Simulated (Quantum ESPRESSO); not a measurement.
# SiC (Moissanite 3C) (F-43m) in Quantum ESPRESSO: notebook

The runs below take SiC (Moissanite 3C) through phonons, with PBE, RPBE, WC.

All numbers are computed with Quantum ESPRESSO 7.5; they aren't measurements. Logs are shortened: lines on timing, memory, paths and dates and some standing lists are left out, and cuts for length are marked.

**The experiment to reproduce.**

From “Infrared properties of SiC particles”, 1999, arxiv:astro-ph/9903031, for a bulk crystal of SiC: high-frequency dielectric constant 6.49.

The runs below are set against these values where they give the same quantity.

### Step 1. Starting point

It takes space group F-43m (No. 216, cubic). Conventional cell: a = 4.358 Å, b = 4.358 Å, c = 4.358 Å, α = 90.00°, β = 90.00°, γ = 90.00°. Si (site symmetry -43m) is surrounded by 4 C at 1.89 Å. C (site symmetry -43m) has 4 Si at 1.89 Å as nearest neighbours.

### Step 2. Phonons, PBE

pw.in

```
&CONTROL
  calculation = 'scf'
  prefix = 'pwscf'
  outdir = './tmp'
  pseudo_dir = './pseudo'
  tprnfor = .true.
  tstress = .true.
  disk_io = 'low'
/
&SYSTEM
  ibrav = 0
  nat = 2
  ntyp = 2
  ecutwfc = 36
  ecutrho = 216
  nbnd = 9
  occupations = 'smearing'
  smearing = 'fd'
  degauss = 0.00367493
/
&ELECTRONS
  conv_thr = 4d-10
  electron_maxstep = 120
  mixing_beta = 0.5
/
ATOMIC_SPECIES
Si    28.0850 Si.GGA_PBE-JTH.UPF
C     12.0110 C.GGA_PBE-JTH.UPF
CELL_PARAMETERS angstrom
   0.0000000000    2.1790000000    2.1790000000
   2.1790000000    0.0000000000    2.1790000000
   2.1790000000    2.1790000000    0.0000000000
ATOMIC_POSITIONS crystal
Si     0.0000000000    0.0000000000    0.0000000000
C      0.7500000000    0.7500000000    0.7500000000
K_POINTS automatic
6 6 6 1 1 1
```

relax.in

```
&CONTROL
  calculation = 'vc-relax'
  prefix = 'pwscf'
  outdir = './tmp'
  pseudo_dir = './pseudo'
  tprnfor = .true.
  tstress = .true.
  disk_io = 'low'
  nstep = 40
  forc_conv_thr = 0.0001
  etot_conv_thr = 1d-06
/
&SYSTEM
  ibrav = 0
  nat = 2
  ntyp = 2
  ecutwfc = 36
  ecutrho = 216
  nbnd = 9
  occupations = 'smearing'
  smearing = 'fd'
  degauss = 0.00367493
/
&ELECTRONS
  conv_thr = 4d-10
  electron_maxstep = 120
  mixing_beta = 0.5
/
&IONS
  ion_dynamics = 'bfgs'
/
&CELL
  cell_dynamics = 'bfgs'
  press = 0
  press_conv_thr = 0.2
/
ATOMIC_SPECIES
Si    28.0850 Si.GGA_PBE-JTH.UPF
C     12.0110 C.GGA_PBE-JTH.UPF
CELL_PARAMETERS angstrom
   0.0000000000    2.1790000000    2.1790000000
   2.1790000000    0.0000000000    2.1790000000
   2.1790000000    2.1790000000    0.0000000000
ATOMIC_POSITIONS crystal
Si     0.0000000000    0.0000000000    0.0000000000
C      0.7500000000    0.7500000000    0.7500000000
K_POINTS automatic
6 6 6 1 1 1
```

scf2.in

```
&CONTROL
  calculation = 'scf'
  prefix = 'pwscf'
  outdir = './tmp'
  pseudo_dir = './pseudo'
  tprnfor = .true.
  tstress = .true.
  disk_io = 'low'
/
&SYSTEM
  ibrav = 0
  nat = 2
  ntyp = 2
  ecutwfc = 36
  ecutrho = 216
  nbnd = 9
  occupations = 'fixed'
/
&ELECTRONS
  conv_thr = 1d-13
  electron_maxstep = 120
  mixing_beta = 0.5
  startingpot = 'file'
  startingwfc = 'file'
/
ATOMIC_SPECIES
Si    28.0850 Si.GGA_PBE-JTH.UPF
C     12.0110 C.GGA_PBE-JTH.UPF
CELL_PARAMETERS angstrom
   0.0000000000    2.1900715504    2.1900715504
   2.1900715504    0.0000000000    2.1900715504
   2.1900715504    2.1900715504    0.0000000000
ATOMIC_POSITIONS crystal
Si     0.0000000000    0.0000000000    0.0000000000
C      0.7500000000    0.7500000000    0.7500000000
K_POINTS automatic
6 6 6 1 1 1
```

ph.in

```
phonons of SiC
&INPUTPH
  prefix = 'pwscf'
  outdir = './tmp'
  tr2_ph = 1d-16
  fildyn = 'dyn'
  niter_ph = 60
  alpha_mix(1) = 0.7
  epsil = .true.
/
0.0000000000 0.0000000000 0.0000000000
```

dynmat.in

```
&INPUT
  fildyn = 'dyn'
  asr = 'crystal'
  lperm = .true.
  filout = 'dynmat.disp'
  fileig = 'dynmat.eig'
/
```

dynmat_lo.in

```
&INPUT
  fildyn = 'dyn'
  asr = 'crystal'
  filout = 'dynmat_lo.disp'
  fileig = 'dynmat_lo.eig'
  q(1) = 0
  q(2) = 0
  q(3) = 1
/
```

Potentials or basis: JTH 2.0 PBE.

Started as:

```console
> OMP_NUM_THREADS=1 pw.x -in pw.in > pw.out
> OMP_NUM_THREADS=1 pw.x -in relax.in > relax.out
> OMP_NUM_THREADS=1 pw.x -in scf2.in > scf2.out
> OMP_NUM_THREADS=1 ph.x -in ph.in > ph.out
> OMP_NUM_THREADS=1 dynmat.x -in dynmat.in > dynmat.out
> OMP_NUM_THREADS=1 dynmat.x -in dynmat_lo.in > dynmat_lo.out
```

pw.out:

```text
This program is part of the open-source Quantum ESPRESSO suite
     for quantum simulation of materials; please cite
         "P. Giannozzi et al., J. Phys.:Condens. Matter 21 395502 (2009);
         "P. Giannozzi et al., J. Phys.:Condens. Matter 29 465901 (2017);
         "P. Giannozzi et al., J. Chem. Phys. 152 154105 (2020);
     in publications or presentations arising from this work. More details at

     file Si.GGA_PBE-JTH.UPF: wavefunction(s)  0S 0P renormalized
     file C.GGA_PBE-JTH.UPF: wavefunction(s)  0S 2P 0P renormalized
     Message from routine setup:
     using ibrav=0 with symmetry is DISCOURAGED, use correct ibrav instead

     G-vector sticks info
     --------------------
     sticks:   dense  smooth     PW     G-vecs:    dense   smooth      PW
     Sum         511     337    121                 7583     4015     869

     Using Slab Decomposition

     bravais-lattice index     =            0
     lattice parameter (alat)  =       5.8233  a.u.
     unit-cell volume          =     139.6363 (a.u.)^3
     number of atoms/cell      =            2
     number of atomic types    =            2
     number of electrons       =         8.00
     number of Kohn-Sham states=            9
     kinetic-energy cutoff     =      36.0000  Ry
     charge density cutoff     =     216.0000  Ry
     scf convergence threshold =      4.0E-10
     mixing beta               =       0.5000
     number of iterations used =            8  plain     mixing
     Exchange-correlation= SLA PW PBX PBC
                           (   1   4   3   4   0   0   0)

     celldm(1)=   5.823326  celldm(2)=   0.000000  celldm(3)=   0.000000
     celldm(4)=   0.000000  celldm(5)=   0.000000  celldm(6)=   0.000000

     crystal axes: (cart. coord. in units of alat)
               a(1) = (   0.000000   0.707107   0.707107 )
               a(2) = (   0.707107   0.000000   0.707107 )
               a(3) = (   0.707107   0.707107   0.000000 )

     reciprocal axes: (cart. coord. in units 2 pi/alat)
               b(1) = ( -0.707107  0.707107  0.707107 )
               b(2) = (  0.707107 -0.707107  0.707107 )
               b(3) = (  0.707107  0.707107 -0.707107 )

     PseudoPot. # 1 for Si read from file:
     Si.GGA_PBE-JTH.UPF
     Pseudo is Projector augmented-wave + core cor, Zval =  4.0
     Generated using ATOMPAW code
     Shape of augmentation charge: BESSEL
     Using radial grid of  988 points,  4 beta functions with:
                l(1) =   0
                l(2) =   0
                l(3) =   1
                l(4) =   1
     Q(r) pseudized with 0 coefficients

     PseudoPot. # 2 for C  read from file:
     C.GGA_PBE-JTH.UPF
     Pseudo is Projector augmented-wave + core cor, Zval =  4.0
     Generated using ATOMPAW code
     Shape of augmentation charge: SINC**2
     Using radial grid of  920 points,  4 beta functions with:
                l(1) =   0
                l(2) =   0
                l(3) =   1
                l(4) =   1
     Q(r) pseudized with 0 coefficients

     atomic species   valence    mass     pseudopotential
     Si                4.00    28.08500     Si( 1.00)
     C                 4.00    12.01100     C ( 1.00)

     24 Sym. Ops. (no inversion) found

   Cartesian axes

     site n.     atom                  positions (alat units)
         1        Si     tau(   1) = (   0.0000000   0.0000000   0.0000000  )
         2        C      tau(   2) = (   1.0606602   1.0606602   1.0606602  )

     number of k points=    28  Fermi-Dirac smearing, width (Ry)=  0.0037
                       cart. coord. in units 2pi/alat
        k(    1) = (   0.0589256   0.0589256   0.0589256), wk =   0.0185185
        k(    2) = (   0.1767767   0.1767767  -0.0589256), wk =   0.0555556
        k(    3) = (   0.2946278   0.2946278  -0.1767767), wk =   0.0555556
        k(    4) = (  -0.2946278  -0.2946278   0.4124790), wk =   0.0555556
        k(    5) = (  -0.1767767  -0.1767767   0.2946278), wk =   0.0555556
        k(    6) = (  -0.0589256  -0.0589256   0.1767767), wk =   0.0555556
[... 20 lines left out ...]
        k(   27) = (   0.2946278   0.2946278   0.2946278), wk =   0.0185185
        k(   28) = (  -0.2946278  -0.2946278   0.8838835), wk =   0.0555556

     Dense  grid:     7583 G-vectors     FFT dimensions: (  27,  27,  27)

     Smooth grid:     4015 G-vectors     FFT dimensions: (  24,  24,  24)

     Check: negative core charge=   -0.000055

     Initial potential from superposition of free atoms

     starting charge       7.9994, renormalised to       8.0000

     negative rho (up, down):  4.679E-03 0.000E+00
     Starting wfcs are   16 randomized atomic wfcs

     Self-consistent Calculation

     iteration #  1     ecut=    36.00 Ry     beta= 0.50
     Davidson diagonalization with overlap
     ethr =  1.00E-02,  avg # of iterations =  4.7

     negative rho (up, down):  4.193E-03 0.000E+00

     total energy              =     -65.08587819 Ry
     estimated scf accuracy    <       0.44911487 Ry

     iteration #  2     ecut=    36.00 Ry     beta= 0.50
     Davidson diagonalization with overlap
     ethr =  5.61E-03,  avg # of iterations =  1.7

     negative rho (up, down):  4.715E-03 0.000E+00

     total energy              =     -65.19713595 Ry
     estimated scf accuracy    <       0.02767734 Ry

     iteration #  3     ecut=    36.00 Ry     beta= 0.50
     Davidson diagonalization with overlap
     ethr =  3.46E-04,  avg # of iterations =  2.0

     negative rho (up, down):  5.198E-03 0.000E+00

     total energy              =     -65.20068943 Ry
     estimated scf accuracy    <       0.00332365 Ry

     iteration #  4     ecut=    36.00 Ry     beta= 0.50
     Davidson diagonalization with overlap
     ethr =  4.15E-05,  avg # of iterations =  2.5

     negative rho (up, down):  5.131E-03 0.000E+00

     total energy              =     -65.20080947 Ry
     estimated scf accuracy    <       0.00019192 Ry

     iteration #  5     ecut=    36.00 Ry     beta= 0.50
     Davidson diagonalization with overlap
     ethr =  2.40E-06,  avg # of iterations =  4.4

     negative rho (up, down):  5.132E-03 0.000E+00

     total energy              =     -65.20084420 Ry
     estimated scf accuracy    <       0.00000348 Ry

     iteration #  6     ecut=    36.00 Ry     beta= 0.50
     Davidson diagonalization with overlap
     ethr =  4.35E-08,  avg # of iterations =  3.5

     negative rho (up, down):  5.134E-03 0.000E+00

     total energy              =     -65.20084810 Ry
     estimated scf accuracy    <       0.00000018 Ry

     iteration #  7     ecut=    36.00 Ry     beta= 0.50
     Davidson diagonalization with overlap
     ethr =  2.24E-09,  avg # of iterations =  3.6

     negative rho (up, down):  5.141E-03 0.000E+00

     total energy              =     -65.20084840 Ry
     estimated scf accuracy    <       0.00000006 Ry

     iteration #  8     ecut=    36.00 Ry     beta= 0.50
     Davidson diagonalization with overlap
     ethr =  7.62E-10,  avg # of iterations =  2.4

     negative rho (up, down):  5.141E-03 0.000E+00

     End of self-consistent calculation

          k = 0.0589 0.0589 0.0589 (   531 PWs)   bands (ev):

    -5.7687   8.7934   9.4294   9.4294  15.9529  16.9559  16.9758  16.9758
    23.4930

          k = 0.1768 0.1768-0.0589 (   517 PWs)   bands (ev):

    -5.0553   6.4858   8.2836   9.3082  16.1363  17.2228  17.2764  18.3831
    21.5285

          k = 0.2946 0.2946-0.1768 (   510 PWs)   bands (ev):

    -3.4072   2.8350   7.7916   8.6947  15.5082  16.8577  17.1764  19.7688
    23.3346

          k =-0.2946-0.2946 0.4125 (   506 PWs)   bands (ev):

    -2.3097   1.1707   7.9163   8.2501  15.1763  16.4348  17.2176  20.1223
    24.9125

          k =-0.1768-0.1768 0.2946 (   511 PWs)   bands (ev):

    -4.0336   4.0049   8.2947   8.5001  15.3657  16.9207  17.9361  19.0586
    22.4235

          k =-0.0589-0.0589 0.1768 (   517 PWs)   bands (ev):

    -5.4091   7.6929   8.8396   9.0911  15.8778  16.7190  17.8233  17.9098
    21.3493

          k = 0.2946 0.0589 0.0589 (   514 PWs)   bands (ev):

    -4.7009   6.4194   8.0224   8.1409  14.6154  16.7569  18.7319  19.1332
    20.9986

          k = 0.4125 0.1768-0.0589 (   514 PWs)   bands (ev):

    -3.3601   4.1957   6.4796   7.6100  14.1788  16.8889  18.5316  20.2199
    22.6280

          k =-0.1768-0.4125 0.5303 (   510 PWs)   bands (ev):

    -1.7298   1.7725   5.7495   7.2704  14.3881  17.2612  19.5459  20.4179
    23.1387

          k =-0.0589-0.2946 0.4125 (   510 PWs)   bands (ev):

    -2.7700   3.2390   5.5872   7.9431  15.1956  17.1398  18.9099  19.6861
    22.5788

          k = 0.0589-0.1768 0.2946 (   513 PWs)   bands (ev):

    -4.3609   5.2764   7.3861   8.7372  15.5288  17.2284  18.1051  18.5699
    21.5151

          k = 0.5303 0.0589 0.0589 (   503 PWs)   bands (ev):

    -2.3922   3.5055   6.2513   6.7100  11.9768  14.7655  21.8268  22.0606
    23.5422

          k =-0.0589-0.5303 0.6482 (   501 PWs)   bands (ev):

    -1.0037   2.2328   4.9231   6.1234  12.5921  15.8479  21.2088  22.9304
    23.3884

          k = 0.0589-0.4125 0.5303 (   512 PWs)   bands (ev):

    -1.2636   2.2676   4.2958   6.9075  13.9383  18.2059  19.9719  21.0089
    22.4156

          k = 0.1768-0.2946 0.4125 (   510 PWs)   bands (ev):

    -2.5655   2.0192   6.9858   8.0509  15.1953  16.4908  18.2392  20.1339
    23.5532

          k =-0.6482 0.0589 0.0589 (   498 PWs)   bands (ev):

    -1.1280   2.0660   5.8350   6.4200  11.3639  14.3414  23.1336  23.1386
    24.0326

          k =-0.5303 0.1768-0.0589 (   507 PWs)   bands (ev):

    -2.1399   3.1874   5.5814   6.5905  13.1253  16.2050  19.8419  21.9002
    23.4619

          k =-0.4125 0.0589 0.0589 (   506 PWs)   bands (ev):

    -3.6721   5.0443   7.0718   7.2653  13.1489  15.6276  20.2146  20.6078
    22.3022

          k = 0.1768 0.1768 0.1768 (   516 PWs)   bands (ev):

    -4.7091   5.2135   8.9099   8.9099  15.4905  17.4272  17.4272  18.8529
    22.7953

          k = 0.2946 0.2946 0.0589 (   509 PWs)   bands (ev):

    -3.7000   4.1457   6.4543   8.7760  15.9343  17.3303  17.8377  19.0827
    21.5635

          k =-0.2946-0.2946 0.6482 (   511 PWs)   bands (ev):

    -1.9974   2.5283   4.7855   7.8421  14.2347  18.5407  19.1447  20.3681
    23.2764

          k =-0.1768-0.1768 0.5303 (   510 PWs)   bands (ev):

    -1.9550   2.4385   5.5486   7.1968  13.2626  17.5107  20.0285  20.0564
    23.5310

          k = 0.4125 0.1768 0.1768 (   510 PWs)   bands (ev):

    -3.0748   3.0532   7.1911   7.6746  14.3155  17.4410  18.8462  19.0176
    23.0631

          k =-0.1768-0.4125 0.7660 (   502 PWs)   bands (ev):

    -1.7050   2.6449   4.8976   6.5866  14.6286  17.5465  18.6653  21.4507
    22.8189

          k =-0.0589-0.2946 0.6482 (   506 PWs)   bands (ev):

    -0.8645   2.4120   4.3729   5.5736  14.3225  17.9156  19.1867  20.9650
    23.3892

          k =-0.7660 0.1768 0.1768 (   505 PWs)   bands (ev):

    -1.0365   2.2245   4.1969   6.9411  12.7120  17.3386  21.2033  21.5168
    22.9687

          k = 0.2946 0.2946 0.2946 (   504 PWs)   bands (ev):

    -2.8815   1.7271   8.5118   8.5118  15.0105  16.8858  16.8858  19.5716
    25.3494

          k =-0.2946-0.2946 0.8839 (   515 PWs)   bands (ev):

    -2.0159   1.4909   6.4180   7.9957  14.6849  17.2526  18.0939  20.7045
    24.3118

     the Fermi energy is    10.3863 ev

!    total energy              =     -65.20084843 Ry
     total all-electron energy =       -65.200848 Ry
     estimated scf accuracy    <          1.5E-10 Ry
     smearing contrib. (-TS)   =      -0.00000000 Ry
     internal energy E=F+TS    =     -65.20084843 Ry

     The total energy is F=E-TS. E is the sum of the following terms:
     one-electron contribution =       6.08872748 Ry
     hartree contribution      =       2.34491936 Ry
     xc contribution           =      -9.30372803 Ry
     ewald contribution        =     -20.93122180 Ry
     one-center paw contrib.   =     -43.39954545 Ry

     convergence has been achieved in   8 iterations

     negative rho (up, down):  5.141E-03 0.000E+00

     Forces acting on atoms (cartesian axes, Ry/au):

     atom    1 type  1   force =     0.00000000    0.00000000   -0.00000000
     atom    2 type  2   force =    -0.00000000    0.00000000    0.00000000

     Total force =     0.000000     Total SCF correction =     0.000000

     Computing stress (Cartesian axis) and pressure

     negative rho (up, down):  5.141E-03 0.000E+00
          total   stress  (Ry/bohr**3)                   (kbar)     P=       32.56
   0.00022131   0.00000000   0.00000000           32.56        0.00        0.00
   0.00000000   0.00022131  -0.00000000            0.00       32.56       -0.00
   0.00000000  -0.00000000   0.00022131            0.00       -0.00       32.56

=------------------------------------------------------------------------------=
   JOB DONE.
=------------------------------------------------------------------------------=
```

It took 42 s on 1 thread of Intel Xeon 6975P-C (Granite Rapids), shared host; peak memory 0.06 GiB.

What came out:

- Free energy: -887.1055 eV
- Electronic dielectric tensor (diagonal): 7.01
- Born charges (mean of the diagonal): Si +2.68; C -2.68 e
- Highest phonon frequency at Γ, LO-TO splitting left out: 771 cm⁻¹
- Static dielectric tensor (diagonal): 10.37

Levels at points of the mesh, in eV from the valence-band top:
```tsv
k point	band 1	band 2	band 3	band 4	band 5	band 6	band 7	band 8	band 9
(0.08, 0.08, 0.08)	-15.08	-0.64	0.00	0.00	6.36	7.41	7.44	7.44	13.98
```

Phonon frequencies in cm⁻¹ (negative: imaginary):
```
              q point              frequencies
(0.000, 0.000, 0.000)  -13 -13 -13 771 771 771
```

Electronic dielectric tensor:
```
7.01 0.00 0.00
0.00 7.01 0.00
0.00 0.00 7.01
```

Born effective charge tensors (e):
atom 1, Si
```
2.68 0.00 0.00
0.00 2.68 0.00
0.00 0.00 2.68
```
atom 2, C
```
-2.68  0.00  0.00
 0.00 -2.68  0.00
 0.00  0.00 -2.68
```

Optical modes at Γ, degenerate ones joined, polar ones without the macroscopic field:
| cm⁻¹ | components | symmetry | active in | IR intensity, summed ((D/Å)²/amu) |
| --- | --- | --- | --- | --- |
| 771 | 3 | T2 | IR and Raman | 59.08 |

Zone-centre frequencies without and with the macroscopic field along z (cm⁻¹):
```tsv
	optical modes in rising order
without	771 771 771
with the field	771 771 938
```

Static dielectric tensor, electrons and zone-centre modes:
```
10.37  0.00  0.00
 0.00 10.37  0.00
 0.00  0.00 10.37
```

Caveat: the cutoff is too short for stress, so the log's stress isn't used; the cutoff is low for these files, which shifts pressure and relaxed volume.

(Continued in part 2 of 4.)
